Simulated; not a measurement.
OH3Cl (R3m) from a database structure, relaxed with r2SCAN+rVV10, was run under altered settings. All numbers are computed, without spin polarisation but where a row says otherwise.

```
CELL_PARAMETERS angstrom
2.41341 1.39338 2.69120
-2.41341 1.39338 2.69120
0.00000 -2.78677 2.69120
ATOMIC_POSITIONS crystal
H 0.64397 0.30004 0.30004
H 0.30004 0.64397 0.30004
H 0.30004 0.30004 0.64397
Cl 0.00412 0.00412 0.00412
O 0.45582 0.45582 0.45582
```

The base run's other keys:
```yaml
kpoints:
  mp_grid: { grid: [4, 4, 4] }
hamiltonian:
  xc: hse06
scf:
  occupations: { method: fixed }
  n_extra_bands: 5
```

It takes 11 iterations with 1071 plane waves at 420 eV and 13 k points, and leaves a mean stress of +0.80 GPa. The gap over this mesh is 6.825 eV. It ran on 4 threads of Arm Neoverse N1 (shared host).

Outcomes, with energy and stress as changes against the base:

| setting | outcome | ΔF (meV/atom) | Δ mean stress (GPa) | gap on the mesh (eV) | iterations | wall time |
| --- | --- | --- | --- | --- | --- | --- |
| hamiltonian.xc: pbe0 | converged | – | 0.0 | 7.570 | 11 | 11 s |
| scf.mixing.beta: 0.05 | converged | 0.0 | 0.0 | 6.825 | 15 | 11 s |

A dash marks a value that wasn't obtained or can't be compared. Stress is positive in compression. The base took 11 s.

- hamiltonian.xc: pbe0. The mean stress moves by 0.0 GPa and the gap on the mesh by +0.745 eV (to 7.570). It's another functional on the same cell, so totals aren't comparable.

Within 1 meV an atom, 0.1 GPa and 0.005 eV of the base stay: scf.mixing.beta: 0.05.

The program warns that its thresholds are loose for a hybrid's stress.

The meshes of the hybrids are coarse, so their gaps aren't converged to the digits shown.
